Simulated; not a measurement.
Crystal: Cu3N.

```
Cu N
1.0
     3.80700    0.00000    0.00000
     0.00000    3.80700    0.00000
     0.00000    0.00000    3.80700
Cu N
3 1
Direct
  0.00000 0.00000 0.50000
  0.00000 0.50000 0.00000
  0.50000 0.00000 0.00000
  0.00000 0.00000 0.00000
```

| Property | Result |
| --- | --- |
| Program | unnamed code |
| Task | relaxation of cell and atoms |
| Functional | PBEsol |
| Dispersion | D4 |
| Potentials or basis | built-in PAW |
| Cutoff | 420 eV (not typed: the program's choice for these potentials) |
| k mesh | 7 × 7 × 7 |
| Occupations | fermi-dirac, width 0.05 eV |
| Spin | no spin polarisation |

At the start: volume 13.79 Å³/atom.

Question: Where does the relaxation end?

Answer: It ends after 7 steps and the volume is 13.10 Å³/atom (-5.0 %); space group Pm-3m (No. 221, to 0.05 Å).

The path:
```
step  energy change (eV)  largest force (eV/Å)  volume (Å³)
   1              0.0000                0.0000        55.18
   2             -0.0417                0.0000        53.94
   3             -0.0625                0.0000        52.29
   4             -0.0624                0.0000        52.43
   5             -0.0587                0.0000        52.43
   6             -0.0587                0.0000        52.41
   7             -0.0587                0.0000        52.41
```

Final structure:
```yaml
crystal:
  lattice:
    - [3.74222, 0.00000, 0.00000]
    - [0.00000, 3.74222, 0.00000]
    - [0.00000, 0.00000, 3.74222]
  atoms:
    - { symbol: Cu, position: [0.00000, 0.00000, 0.50000] }
    - { symbol: Cu, position: [0.00000, 0.50000, 0.00000] }
    - { symbol: Cu, position: [0.50000, 0.00000, 0.00000] }
    - { symbol: N, position: [0.00000, 0.00000, 0.00000] }
```

Caveat: the plane-wave basis is chosen anew once the cell has moved, so the energies of steps on either side of that aren't comparable; the PAW data sets come from PBE, with cores solved anew for the run's functional, which leaves a small shift of forces and pressure.

The PBEsol+D4 cell relaxation behind this (4 atoms in its input) needed 32 s of wall time on 2 threads of Intel Xeon at 2.5 GHz (Skylake/Cascade Lake), with a peak memory of 0.38 GiB. Command: `dft run input.yaml --threads 2 --pin off --max-ram 5632MiB --backend cpu --events-out ev --progress --plain --runs-dir out`. The host was shared, and the program was a development build.
